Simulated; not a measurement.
# LaGaO3 (Pm-3m): notebook

Aim: see how the results for LaGaO3 move with the level of theory and the settings. Levels: LDA, PBEsol, r2SCAN. Tasks: relaxation of cell and atoms.

Program: an electronic-structure code. These are calculated values, not measurements. Logs are shortened: lines on timing, memory, paths and dates and some standing lists are left out, and cuts for length are marked.

**1. Starting point**

Symmetry: Pm-3m, No. 221, cubic system. The conventional cell has a = 3.913 Å, b = 3.913 Å, c = 3.913 Å, α = 90.00°, β = 90.00°, γ = 90.00°. Around La (site symmetry m-3m) lie 12 O at 2.77 Å. Around Ga (site symmetry m-3m) lie 6 O at 1.96 Å. O (site symmetry 4/mmm) is surrounded by 2 Ga at 1.96 Å.

The cell comes from a database or a generator and needn't be the stable form of this composition.

**2. Relaxation of cell and atoms, LDA**

The input, input.yaml:

```yaml
crystal:
  lattice:
    - [3.913456, 0.0, 0.0]
    - [0.0, 3.913456, 0.0]
    - [0.0, 0.0, 3.913456]
  atoms:
    - { symbol: La, position: [0.5, 0.5, 0.5] }
    - { symbol: Ga, position: [0.0, 0.0, 0.0] }
    - { symbol: O, position: [0.5, 0.0, 0.0] }
    - { symbol: O, position: [0.0, 0.0, 0.5] }
    - { symbol: O, position: [0.0, 0.5, 0.0] }
hamiltonian:
  xc: lda
  pseudopotentials: { kind: paw }
kpoints:
  mp_grid: { grid: [7, 7, 7] }
scf:
  occupations: { method: fermi_dirac, width: 0.05 }
output:
  forces: true
  stress: true
  eigenvalues: true
relax:
  f_tol: 0.01
  max_steps: 40
  cell: { stress_tol: 0.05 }
```

Potentials or basis: built-in PAW.

On the command line:

```
dft run input.yaml --threads 2 --pin off --max-ram 5632MiB --backend cpu --events-out ev --progress --plain --runs-dir out
```

The log of the run:

```text
Warning: RAYON_NUM_THREADS=2 ignored (pool sized by the plan → 2); use --threads N
Engine: dft, aarch64-unknown-linux-gnu
Pseudopotentials: kind: paw
Pseudopotential: La, paw, valence charge 11, recommended cutoff 420 eV (normal), La.paw
Pseudopotential: Ga, paw, valence charge 13, recommended cutoff 420 eV (normal), Ga.paw
Pseudopotential: O, paw, valence charge 6, recommended cutoff 420 eV (normal), O.paw
Functional definition: SPW92
  exchange = slater_x
  correlation = pw_c
Crystal: 5 atoms, lattice volume = 59.935 Å³
Basis set: ecut = 420 eV, 1189 PW (Γ)
Bands: 26, of which v1, the nominal top of the filled ones, is band 21 counted from 1 (20 counted from 0)
Symmetry: 48 space group operations
Space group: Pm-3m (ITA 221), of the structure as read, at distance tolerance 3.9e-5 Å
k-points: 20 of 343
Non-local potential: La, projectors of the file, l = 0: 3, l = 1: 2, l = 2: 2, l = 3: 3
Non-local potential: Ga, projectors of the file, l = 0: 2, l = 1: 2, l = 2: 3, l = 3: 1
Non-local potential: O, projectors of the file, l = 0: 2, l = 1: 2, l = 2: 1
PAW form: soft (Blöchl's): semilocal exchange-correlation on the pseudo side does not see the compensation charge
PAW frozen core: La, regenerated for the run's functional, and the local potential with it (the file was generated under x = pbe(κ = 0.804, μ = 0.2195149727645171), c = pbe(β = 0.06672455060314922))
PAW frozen core: Ga, regenerated for the run's functional, and the local potential with it (the file was generated under x = pbe(κ = 0.804, μ = 0.2195149727645171), c = pbe(β = 0.06672455060314922))
PAW frozen core: O, regenerated for the run's functional, and the local potential with it (the file was generated under x = pbe(κ = 0.804, μ = 0.2195149727645171), c = pbe(β = 0.06672455060314922))
PAW one-centre angular grid: La, 590 points (default); XC on 64 Gauss nodes
PAW one-centre angular grid: Ga, 590 points (default); XC on 64 Gauss nodes
PAW one-centre angular grid: O, 110 points (default); XC on 64 Gauss nodes
Initial density: superposition of atomic densities (neutral atoms: chi_scale 0, normalization atom), corrected by the library's trained network
Initial wavefunctions: pseudopotential atomic-orbital guess
Functional: x = slater, c = lda
SCF iter   1: F=—  HF=-11455.093418 eV  |F-HF|=—  |Δ(HF+E_count)|=         —  Δρ=2.04e-2  dr2=2.29e-1  ethr=1.77e-3  ⟨swp⟩=4.2  Hψ=2178  notcnv=0
preconditioner: auto → Resta (q_TF=auto, 2.571 Å⁻¹)  ε∞=6.3  [insulator: Δε(μ)=3.073 eV  Ē_g=13.523 eV  σ=0.050 eV  W_gap=1.00  n_scr=18 (ndim 8)  ℏωp=31.1 eV  f_vac=0.000  D(μ)=0.00/eV (n_scr^D=0)  ε∞_Penn≈6.3]
SCF iter   2: F=—  HF=-11455.039771 eV  |F-HF|=—  |Δ(HF+E_count)|=   5.36e-2  Δρ=5.48e-3  dr2=6.66e-3  ethr=5.45e-4  ⟨swp⟩=2.1  Hψ=960  notcnv=0  defer=12
SCF iter   3: F=—  HF=-11455.037997 eV  |F-HF|=—  |Δ(HF+E_count)|=   1.77e-3  Δρ=2.33e-3  dr2=1.59e-3  ethr=1.58e-5  ⟨swp⟩=2.0  Hψ=1016  notcnv=0  defer=12
SCF iter   4: F=—  HF=-11455.037628 eV  |F-HF|=—  |Δ(HF+E_count)|=   3.69e-4  Δρ=6.14e-4  dr2=9.08e-5  ethr=3.79e-6  ⟨swp⟩=2.2  Hψ=787  notcnv=0  defer=12
SCF iter   5: F=—  HF=-11455.037530 eV  |F-HF|=—  |Δ(HF+E_count)|=   9.89e-5  Δρ=1.28e-4  dr2=6.31e-6  ethr=2.16e-7  ⟨swp⟩=2.0  Hψ=774  notcnv=0  defer=12
SCF iter   6: F=—  HF=-11455.037530 eV  |F-HF|=—  |Δ(HF+E_count)|=   4.36e-7  Δρ=2.95e-5  dr2=4.03e-7  ethr=1.50e-8  ⟨swp⟩=2.1  Hψ=900  notcnv=0  defer=12
SCF iter   7: F=-11455.037530 eV  HF=-11455.037530 eV  |F-HF|=3.87e-9  |Δ(HF+E_count)|=   1.96e-9  Δρ=5.97e-6  dr2=1.12e-8  ethr=2.38e-10  ⟨swp⟩=7.4  Hψ=2311  notcnv=0
SCF 1 converged in 7 iterations: F = -11455.037530 eV  dr2 = 1.12e-8
relax step   1: F+E_penalty+E_count = -11455.03752995 eV  Δ(F+E_penalty+E_count) = +0.000e0 eV  max|allowed force component| = 4.891e-30 eV/Å  Δτ_max = 0.0000 Å  P = -12.057 GPa  Ω = 59.935 Å³  (7 SCF iters, dr2 threshold 1.00e-7 eV, accepted)
[... 16 lines left out ...]
relax step   5: F+E_penalty+E_count = -11455.19071391 eV  Δ(F+E_penalty+E_count) = +1.523e-2 eV  max|allowed force component| = 1.565e-29 eV/Å  Δτ_max = 0.0000 Å  P = -0.465 GPa  Ω = 56.222 Å³  stress off target by 4.65e-1 GPa  SCF on the basis re-selected at this cell (its energy is not comparable with the rows above)  (7 SCF iters)
[... 9 lines left out ...]
relax step   6: F+E_penalty+E_count = -11455.19157738 eV  Δ(F+E_penalty+E_count) = -8.635e-4 eV  max|allowed force component| = 2.327e-30 eV/Å  Δτ_max = 0.0000 Å  P = +0.002 GPa  Ω = 56.100 Å³  energy of the carried Pulay correction = +6.872e-4 eV  (4 SCF iters, dr2 threshold 5.00e-7 eV, accepted)
[... 8 lines left out ...]
relax step   7: F+E_penalty+E_count = -11455.19098256 eV  Δ(F+E_penalty+E_count) = +5.948e-4 eV  max|allowed force component| = 2.255e-30 eV/Å  Δτ_max = 0.0000 Å  P = -0.010 GPa  Ω = 56.100 Å³  stress off target by 9.52e-3 GPa  SCF on the basis re-selected at this cell (its energy is not comparable with the rows above)  (5 SCF iters)
basis re-selected at this cell: Δ(F+E_penalty+E_count) = +5.948e-4 eV, ΔP = -0.011 GPa vs the last step (what re-selecting the basis moved, of the pressure what is left beyond the Pulay correction that the steps carried, after the strain that the cell walked since its last selection, with what the two solves' SCF thresholds leave and, on support functions, any second-order correction that the steps lacked; it is no measure of the basis error at this ecutwfc). This SCF's stress stands 9.52e-3 GPa from its target on what of the cell is left free (relax.cell.stress_tol is 5.00e-2 GPa) and its largest allowed force component is 2.25e-30 eV/Å (relax.f_tol is 1.00e-2 eV/Å): within both
SCF converged after 5 iterations
Free energy (F): -11455.190983 eV
Harris-Foulkes:  -11455.190983 eV  (|F-HF|=4.00e-11)
Internal energy: -11455.190983 eV  (E = F + TS)
E sigma→0 (E₀):  -11455.190983 eV
Fermi energy:    13.629158 eV
--- Per-component energies (eV) ---
  E_band       = 88.167736
  E_kinetic    = 837.495239
  E_local      = -2933.842476  (includes V_loc(G=0)·N_el)
  E_nonlocal   = 686.968876
  E_hartree    = 1298.760846
  E_xc         = -426.546383
  E_vxc        = -488.605375  (∫ρ·V_xc dr)
  E_paw        = -7610.245611  (= ΣΔE_a)
  E_vpaw       = -611.377584  (= ΣTr[D̂ρ^β])
  E_aug_tail   = 0.007557  (compensation charges beyond the density's cutoff)
  E_ewald      = -3310.130991
  E_core_change = 2.341961  (= ΣΔE_core)
  E_smearing   = -0.000000  (= −TS)
  E_closure    = 0.000000  (closes the sum)
  Σ components = -11455.190983   (vs F -11455.190983, Δ=0.00e0)
--- Forces (eV/Å), atoms counted from 1 ---
  atom   1  La    -0.00000000     0.00000000     0.00000000
  atom   2  Ga    -0.00000000    -0.00000000    -0.00000000
  atom   3  O      0.00000000     0.00000000    -0.00000000
  atom   4  O     -0.00000000    -0.00000000    -0.00000000
  atom   5  O     -0.00000000     0.00000000     0.00000000
  max |Σ_I F_I| component: 3.88e-30 eV/Å
--- Stress (GPa, compression-positive) ---
       -0.009516      -0.000000       0.000000
       -0.000000      -0.009516       0.000000
        0.000000       0.000000      -0.009516
  P = ⅓ Tr σ = -0.0095 GPa (-0.095 kbar)
--- Band table (eV; the first three rows and the last of 20) ---
  k-point 0: bands = ["-18.6103", "-6.1757", "-4.6352", "-4.6352", "-2.1258", "-2.1258", "-2.1258", "-0.4175", "-0.4175", "-0.4175", "0.7525", "0.7525", "7.2050", "7.2050", "7.2050", "10.4313", "10.4313", "10.4313", "11.6246", "11.6246", "11.6246", "15.2452", "15.2452", "16.0436", "16.2266", "16.4556"]
[... 3 lines left out ...]
--- Relaxed structure (5 steps of the walk, 5 accepted, 2 SCFs on fresh bases) ---
  F+E_penalty+E_count = -11455.19098256 eV   max|allowed force component| = 2.255e-30 eV/Å   (the final SCF, on the basis selected at the relaxed cell)
  cell:  # Å, volume = 56.1004 Å³
    - [3.8281477784105187, -8.024708101613482e-36, -1.2839532962581572e-34]
    - [-8.024708101613482e-36, 3.8281477784105187, 0.0]
    - [-1.2839532962581572e-34, 0.0, 3.8281477784105187]
  atoms:
    - { symbol: La, position: [0.5, 0.5, 0.5] }
    - { symbol: Ga, position: [-7.340942380286744e-35, 7.99711600087317e-36, 1.537906923236558e-36] }
    - { symbol: O, position: [0.5, 6.971844718750246e-36, -5.12635641075724e-37] }
    - { symbol: O, position: [-2.2145859694704998e-35, 6.971844718690217e-36, 0.5] }
    - { symbol: O, position: [-1.1893146873059414e-35, 0.5, -4.7090179349842396e-48] }
```

Run time: 11 s. Hardware: 2 threads of Arm Neoverse V1, shared host; peak memory 0.37 GiB.

Results:

| Item | Value |
| --- | --- |
| Free energy | -11455.1910 eV |
| Relaxed volume | 11.22 Å³/atom |
| Relaxed cell | a = 3.828 Å, b = 3.828 Å, c = 3.828 Å, α = 90.00°, β = 90.00°, γ = 90.00° |
| Space group after relaxing (to 0.05 Å) | Pm-3m (No. 221) |
| Energy gained by relaxing | 30.7 meV/atom |
| Ionic steps | 7 |
| Pressure after relaxing | 0.0 GPa |
| Band gap on the k mesh | 3.41 eV, indirect (least direct gap 3.62 eV) |

The path:
```
step  energy change (eV)  largest force (eV/Å)  volume (Å³)
   1              0.0000                0.0000        59.94
   2             -0.1673                0.0000        56.37
   3             -0.1685                0.0000        56.21
   4             -0.1684                0.0000        56.22
   5             -0.1532                0.0000        56.22
   6             -0.1540                0.0000        56.10
   7             -0.1535                0.0000        56.10
```

Final structure:
```
La Ga O
1.0
     3.82815    0.00000    0.00000
     0.00000    3.82815    0.00000
     0.00000    0.00000    3.82815
La Ga O
1 1 3
Direct
  0.50000 0.50000 0.50000
  0.00000 0.00000 0.00000
  0.50000 0.00000 0.00000
  0.00000 0.00000 0.50000
  0.00000 0.50000 0.00000
```

Levels at points of the mesh, in eV from the valence-band top:
```csv
k point,band 19,band 20,band 21,band 22,band 23,band 24
"(0.00, 0.00, 0.00)",-0.21,-0.21,-0.21,3.41,3.41,4.21
```

Caveat: odd divisions of the mesh miss points on the zone boundary, where band edges often lie, so the gap on the mesh can be too wide; the plane-wave basis is chosen anew once the cell has moved, so the energies of steps on either side of that aren't comparable; the pressure holds a Pulay correction of +0.9 GPa for the finite cutoff; spin-orbit coupling is left out, which moves the levels of the heavy elements; the PAW data sets come from PBE, with cores solved anew for the run's functional, which leaves a small shift of forces and pressure.

**3. Relaxation of cell and atoms, PBEsol**

Edit input.yaml of step 2 so:

```diff
@@ -12,3 +12,3 @@
 hamiltonian:
-  xc: lda
+  xc: pbesol
   pseudopotentials: { kind: paw }
```

Potentials or basis: built-in PAW.

On the command line:

```
dft run input.yaml --threads 2 --pin off --max-ram 5632MiB --backend cpu --events-out ev --progress --plain --runs-dir out
```

Wall time 9.5 s (2 threads of Arm Neoverse V1, shared host); peak memory 0.37 GiB.

The run converged. Its results:

* Free energy: -11592.9277 eV
* Relaxed volume: 11.54 Å³/atom
* Relaxed cell: a = 3.865 Å, b = 3.865 Å, c = 3.865 Å, α = 90.00°, β = 90.00°, γ = 90.00°
* Space group after relaxing (to 0.05 Å): Pm-3m (No. 221)
* Energy gained by relaxing: 9.6 meV/atom
* Ionic steps: 6
* Pressure after relaxing: 0.0 GPa
* Band gap on the k mesh: 3.37 eV, indirect (least direct gap 3.57 eV)

The path:
```
step  energy change (eV)  largest force (eV/Å)  volume (Å³)
   1              0.0000                0.0000        59.94
   2             -0.0552                0.0000        57.92
   3             -0.0560                0.0000        57.79
   4             -0.0482                0.0000        57.79
   5             -0.0485                0.0000        57.72
   6             -0.0481                0.0000        57.72
```

Final structure:
```
La Ga O
1.0
     3.86471    0.00000    0.00000
     0.00000    3.86471    0.00000
     0.00000    0.00000    3.86471
La Ga O
1 1 3
Direct
  0.50000 0.50000 0.50000
  0.00000 0.00000 0.00000
  0.50000 0.00000 0.00000
  0.00000 0.00000 0.50000
  0.00000 0.50000 0.00000
```

Levels at points of the mesh, in eV from the valence-band top:
| k point | band 18 | band 19 | band 20 | band 21 | band 22 | band 23 | band 24 | band 25 |
| --- | --- | --- | --- | --- | --- | --- | --- | --- |
| (0.00, 0.00, 0.00) | -1.32 | -0.20 | -0.20 | -0.20 | 3.37 | 3.37 | 3.92 | 4.32 |

Caveat: odd divisions of the mesh miss points on the zone boundary, where band edges often lie, so the gap on the mesh can be too wide; the plane-wave basis is chosen anew once the cell has moved, so the energies of steps on either side of that aren't comparable; the pressure holds a Pulay correction of +0.7 GPa for the finite cutoff; spin-orbit coupling is left out, which moves the levels of the heavy elements; the PAW data sets come from PBE, with cores solved anew for the run's functional, which leaves a small shift of forces and pressure. As with any semilocal functional, this PBEsol gap is likely too small.

**4. Relaxation of cell and atoms, r2SCAN**

Edit input.yaml of step 3 so:

```diff
@@ -12,3 +12,3 @@
 hamiltonian:
-  xc: pbesol
+  xc: r2scan
   pseudopotentials: { kind: paw }
@@ -22,2 +22,6 @@
   eigenvalues: true
+  write_density: true
+  write_potential: true
+  elf: true
+  volumetric_format: npy
 relax:
```

On the command line:

```
dft run input.yaml --threads 2 --pin off --max-ram 5632MiB --backend cpu --events-out ev --progress --plain --runs-dir out
```

It took 15 s on 2 threads of Arm Neoverse V1, shared host; peak memory 0.52 GiB.

Results (log left out):

- Free energy: -11767.5243 eV
- Relaxed volume: 11.67 Å³/atom
- Relaxed cell: a = 3.878 Å, b = 3.878 Å, c = 3.878 Å, α = 90.00°, β = 90.00°, γ = 90.00°
- Space group after relaxing (to 0.05 Å): Pm-3m (No. 221)
- Energy gained by relaxing: 5.2 meV/atom
- Ionic steps: 4
- Pressure after relaxing: 0.0 GPa
- Band gap on the k mesh: 3.93 eV, indirect (least direct gap 4.13 eV)

The path:
```
step  energy change (eV)  largest force (eV/Å)  volume (Å³)
   1              0.0000                0.0000        59.94
   2             -0.0270                0.0000        58.41
   3             -0.0271                0.0000        58.33
   4             -0.0261                0.0000        58.33
```

Final structure:
```yaml
crystal:
  lattice:
    - [3.87816, 0.00000, 0.00000]
    - [0.00000, 3.87816, 0.00000]
    - [0.00000, 0.00000, 3.87816]
  atoms:
    - { symbol: La, position: [0.50000, 0.50000, 0.50000] }
    - { symbol: Ga, position: [0.00000, 0.00000, 0.00000] }
    - { symbol: O, position: [0.50000, 0.00000, 0.00000] }
    - { symbol: O, position: [0.00000, 0.00000, 0.50000] }
    - { symbol: O, position: [0.00000, 0.50000, 0.00000] }
```

Levels at points of the mesh, in eV from the valence-band top:
| k point | band 17 | band 18 | band 19 | band 20 | band 21 | band 22 | band 23 | band 24 | band 25 | band 26 |
| --- | --- | --- | --- | --- | --- | --- | --- | --- | --- | --- |
| (0.00, 0.00, 0.00) | -1.31 | -1.31 | -0.20 | -0.20 | -0.20 | 3.93 | 3.93 | 4.69 | 4.87 | 5.06 |

Caveat: the magnetic or orbital state may not be the lowest; odd divisions of the mesh miss points on the zone boundary, where band edges often lie, so the gap on the mesh can be too wide; the plane-wave basis is chosen anew once the cell has moved, so the energies of steps on either side of that aren't comparable; spin-orbit coupling is left out, which moves the levels of the heavy elements; the PAW data sets come from PBE, with cores solved anew for the run's functional, which leaves a small shift of forces and pressure.

**5. Overview**

```csv
level,cutoff (eV),gap on the mesh (eV),pressure (GPa),relaxed volume (Å³/atom)
LDA,420,3.41,0.0,11.22
PBEsol,420,3.37,0.0,11.54
r2SCAN,500,3.93,0.0,11.67
```

Alike in all rows: task relaxation of cell and atoms; potentials or basis built-in PAW; no spin polarisation; cell relaxed; k mesh 7 × 7 × 7; smearing fermi-dirac 0.05 eV.

Caveats: odd divisions of the mesh miss points on the zone boundary, where band edges often lie, so the gap on the mesh can be too wide; the plane-wave basis is chosen anew once the cell has moved, so the energies of steps on either side of that aren't comparable; spin-orbit coupling is left out, which moves the levels of the heavy elements; the PAW data sets come from PBE, with cores solved anew for the run's functional, which leaves a small shift of forces and pressure; the magnetic or orbital state may not be the lowest (some runs).

Total energies depend on the potentials used, so only differences within one code and one set of settings carry meaning.
